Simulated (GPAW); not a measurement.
# Te2W (Pmn2_1) in GPAW: second-harmonic response with PBE+U

Aim: the second-harmonic response of Te2W with PBE+U.

All numbers are computed with GPAW 26.7.0; they aren't measurements. Logs are shortened: lines on timing, memory, paths and dates and some standing lists are left out, and cuts for length are marked. The log counts tension as positive stress, the text compression.

**1. The crystal as given**

It takes space group Pmn2_1 (No. 31, orthorhombic). The conventional cell has a = 3.496 Å, b = 6.282 Å, c = 14.070 Å, α = 90.00°, β = 90.00°, γ = 90.00°. W (site symmetry m) is surrounded by 6 Te at 2.71 to 2.82 Å and 2 W at 2.86 Å. W (site symmetry m) is surrounded by 6 Te at 2.71 to 2.82 Å and 2 W at 2.86 Å. Te (site symmetry m) is surrounded by 3 W at 2.71 to 2.72 Å. Te (site symmetry m) is surrounded by 3 W at 2.81 Å. Around Te (site symmetry m) lie 3 W at 2.71 Å. Around Te (site symmetry m) lie 3 W at 2.82 Å.

**2. Second-harmonic response, PBE+U**

run.py

```python
import numpy as np
from ase import Atoms
from ase.dft.bandgap import bandgap
from ase.io import write
from gpaw import GPAW, PW
from gpaw.nlopt.matrixel import make_nlodata
from gpaw.nlopt.shg import get_shg
from gpaw.nlopt.shift import get_shift

atoms = Atoms(['W', 'W', 'W', 'W', 'Te', 'Te', 'Te', 'Te', 'Te', 'Te', 'Te', 'Te'],
              cell=[[3.496, 0.0, 0.0],
                    [0.0, 6.282, 0.0],
                    [0.0, 0.0, 14.07]],
              scaled_positions=[[0.0, 0.9005, 0.5],
                                [0.5, 0.0995, 0.0],
                                [0.5, 0.5414, 0.5149],
                                [0.0, 0.4586, 0.0149],
                                [0.5, 0.8002, 0.36],
                                [0.0, 0.1998, 0.86],
                                [0.0, 0.8517, 0.1107],
                                [0.5, 0.1483, 0.6107],
                                [0.5, 0.3559, 0.1551],
                                [0.0, 0.6441, 0.6551],
                                [0.0, 0.2941, 0.4035],
                                [0.5, 0.7059, 0.9035]],
              pbc=True)

calc = GPAW(mode=PW(450),
            xc='PBE',
            kpts={'size': (4, 3, 1), 'gamma': True},
            occupations={'name': 'fermi-dirac', 'width': 0.001},
            setups={'W': ':d,6.0'},
            nbands=87,
            convergence={'density': 1e-06},
            maxiter=150,
            txt='gpaw.txt')
atoms.calc = calc
energy = atoms.get_potential_energy()
calc.write('gs.gpw')
write('result.traj', atoms)
print(f'Energy: {energy:.6f} eV')
print('Fermi level:', round(calc.get_fermi_level(), 4), 'eV')
print(f'Gap: {bandgap(calc)[0]:.4f} eV, direct: {bandgap(calc, direct=True)[0]:.4f} eV')

dense = calc.fixed_density(kpts={'size': (4, 4, 4), 'gamma': True},
                           nbands=118, convergence={'bands': 112},
                           symmetry={'point_group': False}, txt='dense.txt')
dense.write('dense.gpw', mode='all')

nlodata = make_nlodata('dense.gpw', nf=112)
freqs = np.linspace(0, 5, 101)
shg, shift = [freqs], [freqs]
for pol in ['xxz', 'yyz', 'zxx']:
    chi = get_shg(nlodata, freqs=freqs, eta=0.1, pol=pol, gauge='lg', out_name=f'shg_{pol}.npy')[1] * 1e12  # pm/V
    sigma = get_shift(nlodata, freqs=freqs, eta=0.1, pol=pol, out_name=f'shift_{pol}.npy')[1] * 1e6  # uA/V^2
    shg += [chi.real, chi.imag]
    shift += [sigma.real]
    print(f'chi(2) {pol} at zero frequency: {chi[0].real:.3f} pm/V')
np.savetxt('shg.dat', np.array(shg).T, fmt='%.3f')
np.savetxt('shift.dat', np.array(shift).T, fmt='%.3f')
```

Potentials or basis: GPAW PAW data sets (gpaw-data 1.2.1), pw.

Started as:

```bash
> OMP_NUM_THREADS=1 python run.py
```

gpaw.txt:

```text
__  _  _
 | _ |_)|_||  |
 |__||  | ||/\| - 26.7.0

Input parameters:
  mode=PW(ecut=450.00000000000006),
  convergence={'density': 1e-06},
  kpts=MonkhorstPack(size=(4, 3, 1), gamma=True),
  maxiter=150,
  nbands=87,
  occupations=Occupations(name='fermi-dirac', width=0.001),
  setups={'W': ':d,6.0'},
  xc=XC(name='PBE')

Diagonalizing LCAO Hamiltonian
Converting LCAO to pw mode
     .--------.
    /|        |
   / |        |
  /  |  Te    |
 *   |        |
 |   |        |
 |Te |        |
 |  Te        |
 |   |        |
 |   W        |
 |   |TeW     |
 |   |        |
 |   |   Te   |
 |Te |        |
 |   |        |
 |   |        |
 |  Te        |
 |   .-Te-----.
 |  /        /
 | W        /
 |/        /
 *----W---*

Atoms  # Å, Bohr magnetons
|    | symbol |        x |        y |         z |    initial magnetic moments |
|----|--------|----------|----------|-----------|-----------------------------|
|  0 |      W | 0.000000 | 5.656941 |  7.035000 | ( 0.0000,  0.0000,  0.0000) |
|  1 |      W | 1.748000 | 0.625059 |  0.000000 | ( 0.0000,  0.0000,  0.0000) |
|  2 |      W | 1.748000 | 3.401075 |  7.244643 | ( 0.0000,  0.0000,  0.0000) |
|  3 |      W | 0.000000 | 2.880925 |  0.209643 | ( 0.0000,  0.0000,  0.0000) |
|  4 |     Te | 1.748000 | 5.026856 |  5.065200 | ( 0.0000,  0.0000,  0.0000) |
|  5 |     Te | 0.000000 | 1.255144 | 12.100200 | ( 0.0000,  0.0000,  0.0000) |
|  6 |     Te | 0.000000 | 5.350379 |  1.557549 | ( 0.0000,  0.0000,  0.0000) |
|  7 |     Te | 1.748000 | 0.931621 |  8.592549 | ( 0.0000,  0.0000,  0.0000) |
|  8 |     Te | 1.748000 | 2.235764 |  2.182257 | ( 0.0000,  0.0000,  0.0000) |
|  9 |     Te | 0.000000 | 4.046236 |  9.217257 | ( 0.0000,  0.0000,  0.0000) |
| 10 |     Te | 0.000000 | 1.847536 |  5.677245 | ( 0.0000,  0.0000,  0.0000) |
| 11 |     Te | 1.748000 | 4.434464 | 12.712245 | ( 0.0000,  0.0000,  0.0000) |

Unit cell  # Å
| periodic |        x |        y |         z |   lengths |    angles |
|----------|----------|----------|-----------|-----------|-----------|
|      yes | 3.496000 | 0.000000 |  0.000000 |  3.496000 | 90.000000 |
|      yes | 0.000000 | 6.282000 |  0.000000 |  6.282000 | 90.000000 |
|      yes | 0.000000 | 0.000000 | 14.070000 | 14.070000 | 90.000000 |

Number of symmetries: 2
Symmetry operations  # r_c * U_cc + t_c -> r_c
|   | kind |            matrix            |
|---|------|------------------------------|
| 0 |  E   |  1, 0, 0,  0, 1, 0,  0, 0, 1 |
| 1 |  σ   | -1, 0, 0,  0, 1, 0,  0, 0, 1 |

BZ-sampling:
  Number of BZ points: 12
  Number of IBZ points: 6

  Monkhorst-Pack size: [4, 3, 1]
  Monkhorst-Pack shift: [0.125, 0.0, 0.0]

K-points  # in reciprocal-cell coordinates
|   |                                coordinates |     weight |
|---|--------------------------------------------|------------|
| 0 | (  0.00000000,   0.00000000,   0.00000000) | 0.08333333 |
| 1 | (  0.00000000,   0.33333333,   0.00000000) | 0.16666667 |
| 2 | (  0.25000000,   0.00000000,   0.00000000) | 0.16666667 |
| 3 | (  0.25000000,   0.33333333,   0.00000000) | 0.33333333 |
| 4 | (  0.50000000,   0.00000000,   0.00000000) | 0.08333333 |
| 5 | (  0.50000000,   0.33333333,   0.00000000) | 0.16666667 |

Plane wave coefficients: 6736
Cutoff: 450.00000000000006 eV

Spin-components: 1 (collinear spins)
Bands:           87
Projectors:      64
Spin-degeneracy: 2
Datatype:        complex128

Density:
  Valence electrons: 104.0
  Components: 1
  Grid points: [18 32 70]
  Charge: 0.0  # |e|

Potential:
  Grid points: [18 32 70]

species:
  W:
    name:    Tungsten
    Z:       74.0
    valence: 14
    core:    60
    charge:  0.0  # [|e|]
    Hubbard: {U: 6.0,  # eV
              l: 2,
              scale: True}
    compensation charges:
      type: gauss
      rc: 0.40  # [Å]
      lmax: 2
    cutoffs:
      filter: 2.36  # [Å]
      core: 3.02  # [Å]
    projectors
    | kind |    occ | energy [eV] | rcut [Å] |
    |------|--------|-------------|----------|
    |   5s |  2.000 |     -78.830 |    1.344 |
    |   6s |  2.000 |      -5.697 |    1.344 |
    |   5p |  6.000 |     -43.233 |    1.355 |
    |   6p |  0.000 |      -1.367 |    1.355 |
    |   5d |  4.000 |      -4.494 |    1.228 |
    |    d |        |      22.717 |    1.228 |

    Using partial waves for W as LCAO basis

  Te:
    name:    Tellurium
    Z:       52.0
    valence: 6
    core:    46
    charge:  0.0  # [|e|]
    compensation charges:
      type: gauss
      rc: 0.36  # [Å]
      lmax: 2
    cutoffs:
      filter: 2.09  # [Å]
      core: 3.17  # [Å]
    projectors
    | kind |    occ | energy [eV] | rcut [Å] |
    |------|--------|-------------|----------|
    |   5s |  2.000 |     -15.089 |    1.180 |
    |   5p |  4.000 |      -5.955 |    1.196 |
    |    s |        |      12.123 |    1.180 |
    |    p |        |      21.256 |    1.196 |
    |    d |        |       0.000 |    1.238 |

    Using partial waves for Te as LCAO basis

Reference energy: -3233412.154091  # eV

eigensolver:
  PPCG
  Converge bands: occupied
  niter=2

density mixing:
  MSR1-Mixer
  Pratt-step length: 0.05
  Maximum mixing coefficient: 0.75
  Old densities: 10
  SVD Regularization: 0.005
  Good broyden scale: 1.0
  Trust region scale: 1.0
  Backstep threshold: 4.0
  History deletion threshold: 6.0
  Fourier metric: weight=20.0, sigma=0.015

occupation numbers:
  Fermi-Dirac:
    width: 0.0010  # eV

poisson solver:
  ecut: 3600.0000000000005  # eV

xc functional:
  name: PBE with 2 nearest neighbor stencil

convergence criteria:
- Maximum integral of absolute [dens]ity change: 1e-06 electrons / valence electron
- Maximum [total energy] change in last 3 cyles: 0.0005 eV / valence electron
- Maximum integral of absolute [eigenst]ate change: 4e-08 eV^2 / valence electron
maximum number of iterations: 150

SCF iterations
|iter     | |      energy | eigst |  dens |
|---------|-|-------------|-------|-------|
|iter:   1| |  -44.637312 | +0.14 |       |
|iter:   2| |  -44.888877 | -1.68 | -1.19 |
|iter:   3| |-2399407904.398229 | +8.96 | -1.19 |
|iter:   4| |-1567.800097 | +3.28 | +3.14 |
|iter:   5| |  -18.070599 | +1.79 | -0.38 |
|iter:   6| |  -46.444638 | +0.43 | -0.91 |
|iter:   7| |  -45.509822 | -1.18 | -1.18 |
|iter:   8| |  -45.654971 | -1.69 | -1.36 |
|iter:   9| |  -45.451751 | -1.94 | -1.52 |
|iter:  10| |  -45.640159 | -2.28 | -1.64 |
|iter:  11| |  -45.513997 | -2.88 | -1.58 |
|iter:  12| |  -45.406757 | -2.50 | -1.69 |
|iter:  13| |  -45.450299 | -3.29 | -2.36 |
|iter:  14| |  -45.460271 | -3.65 | -2.38 |
|iter:  15| |  -45.481225c| -3.71 | -2.71 |
|iter:  16| |  -45.483520c| -4.46 | -2.87 |
|iter:  17| |  -45.485435c| -4.87 | -3.04 |
|iter:  18| |  -45.486717c| -4.89 | -3.26 |
|iter:  19| |  -45.487198c| -5.12 | -3.21 |
|iter:  20| |  -45.488528c| -5.10 | -3.46 |
|iter:  21| |  -45.488527c| -5.22 | -3.13 |
|iter:  22| |  -45.488944c| -5.32 | -3.49 |
|iter:  23| |  -45.489136c| -5.05 | -3.35 |
|iter:  24| |  -45.488893c| -5.27 | -3.12 |
|iter:  25| |  -45.489183c| -5.42 | -3.78 |
|iter:  26| |  -45.489497c| -5.32 | -3.84 |
|iter:  27| |  -45.489532c| -6.12 | -3.84 |
|iter:  28| |  -45.489581c| -6.07 | -3.97 |
|iter:  29| |  -45.489594c| -6.39 | -3.96 |
|iter:  30| |  -45.489620c| -6.24 | -4.07 |
|iter:  31| |  -45.489633c| -6.62 | -4.01 |
|iter:  32| |  -45.489639c| -6.79 | -4.38 |
|iter:  33| |  -45.489641c| -7.22 | -4.36 |
|iter:  34| |  -45.489638c| -7.68c| -4.22 |
|iter:  35| |  -45.489638c| -7.83c| -4.97 |
|iter:  36| |  -45.489638c| -7.69c| -5.16 |
|iter:  37| |  -45.489638c| -8.33c| -5.41 |
|iter:  38| |  -45.489638c| -8.76c| -5.61 |
|iter:  39| |  -45.489638c| -9.02c| -5.82 |
|iter:  40| |  -45.489638c| -9.13c| -5.72 |
|iter:  41| |  -45.489638c| -9.15c| -5.93 |
|iter:  42| |  -45.489638c| -9.23c| -6.04c|

Converged in 42 steps
Energy contributions relative to reference atoms: (reference = -3233412.154091)

Energy contributions:
  Kinetic:         108.324368
  Coulomb:        -104.964880
  Zero:              0.729042
  External:          0.000000
  Xc:              -49.578168
  Entropy:          -0.000000
  Spinorbit:         0.000000
  ----------------------------
  Free energy:     -45.489638
  Extrapolated:    -45.489638

dipole moment: (-85.592252, -0.000684, -91.573713)  # |e|*Ang

Fermi level: 8.385
Eigenvalues  # (at kpt = [0.000, 0.000, 0.000])
| band index |      eig [eV] | occ [0-2] |
|------------|---------------|-----------|
|          0 |       -66.068 |     2.000 |
|        ... |               |           |
|         44 |         7.318 |     2.000 |
|         45 |         7.334 |     2.000 |
|         46 |         7.376 |     2.000 |
|         47 |         7.563 |     2.000 |
|         48 |         7.799 |     2.000 |
|         49 |         7.927 |     2.000 |
[... 8 lines left out ...]
|         58 |        10.399 |     0.000 |
|         59 |        10.453 |     0.000 |
|        ... |               |           |
|         86 |        17.878 |     0.000 |

Gap: 0.650 eV
Transition (v -> c):
  (s=0, k=0, n=51, [0.00, 0.00, 0.00]) -> (s=0, k=0, n=52, [0.00, 0.00, 0.00])
No difference between direct/indirect transitions
# Writing to gs.gpw (mode='')
```

Wall time 28 min (1 thread of Intel Xeon 6975P-C (Granite Rapids), shared host); peak memory 0.97 GiB.

The run converged, but some of its settings lie outside the range that counts as converged, so its numbers aren't taken as properties of the crystal.

Results:

| Property | Result |
| --- | --- |
| Free energy | -45.4896 eV |
| Band gap on the k mesh | 0.65 eV, direct |

Caveat: the k mesh is coarse (spacing up to 0.45 Å⁻¹), so the values aren't converged; independent particles: no local fields, no excitons, no shift of the gap; the long-wavelength limit can be off by several per cent where d states take part; response on these states lacks terms of the Hamiltonian; spin-orbit coupling is left out, which moves the levels of the heavy elements; the U is typed as a test and isn't derived for this compound.
